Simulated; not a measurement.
**Relaxation: Na₂HgO₂**

The input file (plane waves):

```yaml
crystal:
  lattice:
    - [0.0, 3.390206, 0.0]
    - [3.390206, 0.0, 0.0]
    - [1.695103, 1.695103, -6.601979]
  atoms:
    - { symbol: Na, position: [0.325, 0.325, 0.35] }
    - { symbol: Na, position: [0.675, 0.675, 0.65] }
    - { symbol: O, position: [0.147, 0.147, 0.706] }
    - { symbol: O, position: [0.853, 0.853, 0.294] }
    - { symbol: Hg, position: [0.0, 0.0, 0.0] }
  symmetry: { tolerance: 0.0003 }
kpoints:
  mp_grid: { grid: [6, 6, 6], shift: [0, 0, 0] }
magnetization:
  spin_polarized: false
scf:
  occupations: { method: fermi_dirac }
  lower_state_search: "off"
hamiltonian:
  pseudopotentials: { kind: paw }
  xc: pbe
basis:
  ecutwfc: 420
  fft_grid_basis: typed
relax:
  max_steps: 60
  cell: { p_target: 20.0 }
  f_tol: 0.03
output:
  forces: true
  stress: true
  eigenvalues: true
  bader: true
  populations: true
  elf: true
  write_potential: true
  volumetric_format: npy
  dos:
    e_range: [-12, 8]
    de: 0.05
    projected: { site_lists: { Hg: [Hg], Na: [Na], O: [O] } }
  write_density: true
checkpoint:
  read: saved_state
```

The command:

```bash
dft run input.yaml --threads 2 --pin off --max-ram 3584MiB --backend cpu --events-out ev --progress --plain --runs-dir out
```

Origin of the cell: a database entry, scaled a little.

The smearing width isn't typed, so it takes its default of 0.1 eV.

The saved state is a converged single point of the same cell.

Steps («new basis» is an SCF on plane waves selected anew at the same cell):

```
step  ΔH (meV/atom)  max force component (eV/Å)  P (GPa)  volume (Å³)  SCF iterations   step was
   1            0.0                       0.988     5.08        75.88               6   accepted
   2         -152.8                       0.518    13.91        66.79               7   accepted
   3         -179.3                       0.119    23.12        60.80               7   accepted
   4         -181.8                       0.025    19.64        62.57               6   accepted
   5         -182.0                       0.057    20.07        62.39               5   accepted
   6         -182.0                       0.001    19.99        62.38               4   accepted
   7         -179.6                       0.001    19.64        62.38               7  new basis
   8         -179.7                       0.001    20.00        62.21               4   accepted
   9         -179.6                       0.000    19.99        62.21               6  new basis
```

The starting structure.

Space group I4/mmm (No. 139); the run's cell has a = 3.390 Å, b = 3.390 Å, c = 7.024 Å, α = 76.03°, β = 76.03°, γ = 90.00°. Shortest distances: Hg–O 1.94 Å, Na–O 2.35 Å, Na–Na 3.11 Å, Hg–Na 3.33 Å, O–O 3.39 Å, Hg–Hg 3.39 Å.

After:

Space group I4/mmm (No. 139); the run's cell has a = 3.113 Å, b = 3.113 Å, c = 6.787 Å, α = 76.74°, β = 76.74°, γ = 90.00°. Shortest distances: Hg–O 1.95 Å, Na–O 2.19 Å, Na–Na 2.88 Å, O–O 3.11 Å, Hg–Hg 3.11 Å, Hg–Na 3.17 Å.

```xyz
5
Lattice="0.0000 3.1128 0.0000 3.1128 0.0000 0.0000 1.5564 1.5564 -6.4200" Properties=species:S:1:pos:R:3 pbc="T T T"
Na    1.5564    1.5564   -2.2786
Na    3.1128    3.1128   -4.1414
O     1.5564    1.5564   -4.4679
O     3.1128    3.1128   -1.9521
Hg    0.0000    0.0000    0.0000
```

```
Enthalpy lowered by     : 179.6 meV/atom
Volume change           : -18.02 %
Final pressure          : 19.99 GPa
Relaxation steps listed : 9
Gap on the mesh         : 1.20 eV
```

Caveats: no spin-orbit coupling, though heavy elements are present; the relaxation held the start's symmetry, so the end may be a saddle point.

Time: 18 s on 2 threads of Intel(R) Xeon(R) 6975P-C (Granite Rapids), on a shared host, peak memory 0.42 GiB, from a saved density.
